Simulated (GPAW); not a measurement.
Runs of GPAW 26.7.0 on SnS2 (Berndtite-2T). Symmetry: P-3m1, No. 164, trigonal system. Conventional cell: a = 3.639 Å, b = 3.639 Å, c = 5.868 Å, α = 90.00°, β = 90.00°, γ = 120.00°. Around Sn (site symmetry -3m) lie 6 S at 2.56 Å. S (site symmetry 3m) has 3 Sn at 2.56 Å as nearest neighbours. 

| task | level | potentials or basis | cell | k mesh | cutoff (eV) | smearing | maxiter | band path | band points | response ecut | frequency | grid spacing | other keys | mesh quality | gap on the mesh (eV) | pressure (GPa) | largest force (eV/Å) |
| --- | --- | --- | --- | --- | --- | --- | --- | --- | --- | --- | --- | --- | --- | --- | --- | --- | --- |
| band structure | SCAN+D3 | GPAW PAW data sets (gpaw-data 1.2.1), fd | as given | 4 × 4 × 3 | - | fermi-dirac 0.05 eV | 150 | GMKGALHA,LM,KH | 60 | - | - | 0.14 Å | - | coarse | 1.71 | - | 0.10 |
| single point | LDA | the program's PAW data sets (release 1.2.1) made for this functional, pw | as given | 7 × 7 × 4 | 500 | fermi-dirac 0.01 eV | 150 | - | - | - | - | - | - | not flagged | (b) | -1.3 | 0.04 |
| single point | LDA | the program's PAW data sets (release 1.2.1) made for this functional, pw | volume scaled by 0.92 | 7 × 7 × 4 | 500 | fermi-dirac 0.05 eV | 80 | - | - | - | - | - | - | not flagged | 1.43 | 6.9 | (c) |
| single point | PBE | GPAW PAW data sets (gpaw-data 1.2.1), pw | as given | 7 × 7 × 4 | 500 | fermi-dirac 0.05 eV | 80 | - | - | - | - | - | - | not flagged | 1.47 | 3.7 | (d) |
| single point | AM05 | PAW data sets generated in the run's folder for this functional, pw | as given | 7 × 7 × 4 | 500 | fermi-dirac 0.01 eV | 150 | - | - | - | - | - | - | not flagged | (a) | 0.9 | 0.03 |

Alike in all rows: no spin polarisation.

Q: Fill in the values left out.

A: (a) 1.42; (b) 1.28; (c) 0.87; (d) 0.22.

Caveats: some runs use coarse meshes; spin-orbit coupling is left out, which moves the levels of the heavy elements; the cutoff is short for stress and forces, so pressures can be off by a GPa or more (some runs); an odd mesh through Γ misses points on the zone boundary, where band edges often lie (some runs); this functional lacks dispersion, which binds the layers, so the pressure and a relaxed spacing across them are unreliable (some runs); the real-space grid adds noise to forces (some runs); the PAW data sets were made with another functional, which shifts forces and pressure a little (some runs).

A k mesh can miss the band edges, and the runs leave out spin-orbit coupling on Sn.

Wall time of the runs with 3 atoms in the input: LDA single point (2 runs), 14 to 15 s each; AM05 single point, 18 s; PBE single point, 18 s; SCAN+D3 band structure, 13 min. They ran on one thread of Arm Neoverse V1 or Arm Neoverse V2. Each time covers all that its run computed. The hosts were shared with other jobs, which can slow a run.
